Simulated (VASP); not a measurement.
Crystal: NbIr.

```
Ir Nb
1.0
     2.85035    0.00000    0.00000
     0.00000    2.85035    0.00000
     0.00000    0.00000    3.86100
Ir Nb
1 1
Direct
  0.00000 0.00000 0.00000
  0.50000 0.50000 0.50000
```

```yaml
Program: VASP 6.6.1
Task: relaxation of cell and atoms
Functional: optPBE-vdW
Potentials_or_basis: VASP PAW PBE potentials, release 64 (Ir, Nb_sv)
Cutoff: 600 eV
k_mesh: 9 × 9 × 7
Occupations: fermi-dirac, width 0.05 eV
Spin: no spin polarisation
```

At the start: pressure 8.8 GPa; volume 15.68 Å³/atom.

Where does the relaxation end?

Over 12 steps the energy falls by 13.8 meV/atom and the volume is 16.19 Å³/atom (+3.2 %); space group P4/mmm (No. 123, to 0.05 Å).

Step by step:
```
step  energy change (eV)  largest force (eV/Å)  pressure (GPa)  volume (Å³)
   1              0.0000                0.0000            8.75        31.37
   2              0.1650                0.0000          -18.59        35.42
   3             -0.0275                0.0000           -0.37        32.43
   4             -0.0275                0.0000           -0.04        32.39
   5             -0.0275                0.0000            0.14        32.37
   6             -0.0277                0.0000            0.17        32.36
   7             -0.0277                0.0000            0.14        32.36
   8             -0.0276                0.0000            0.18        32.36
   9             -0.0277                0.0000            0.21        32.36
  10             -0.0277                0.0000            0.17        32.36
  11             -0.0276                0.0000           -0.34        32.43
  12             -0.0277                0.0000            0.00        32.38
```

Final structure:
```
Ir Nb
1.0
     2.87494    0.00000    0.00000
     0.00000    2.87494    0.00000
     0.00000    0.00000    3.91738
Ir Nb
1 1
Direct
  0.00000 0.00000 0.00000
  0.50000 0.50000 0.50000
```

Caveat: the PAW data sets were made with another functional, which shifts forces and pressure a little.

Time and hardware: the optPBE-vdW cell relaxation behind this (2 atoms in its input) took 5 min on one MPI rank of Intel Xeon Platinum 8488C (Sapphire Rapids). Command: `mpirun -np 1 vasp_std > vasp.out`. The host was shared with other jobs.
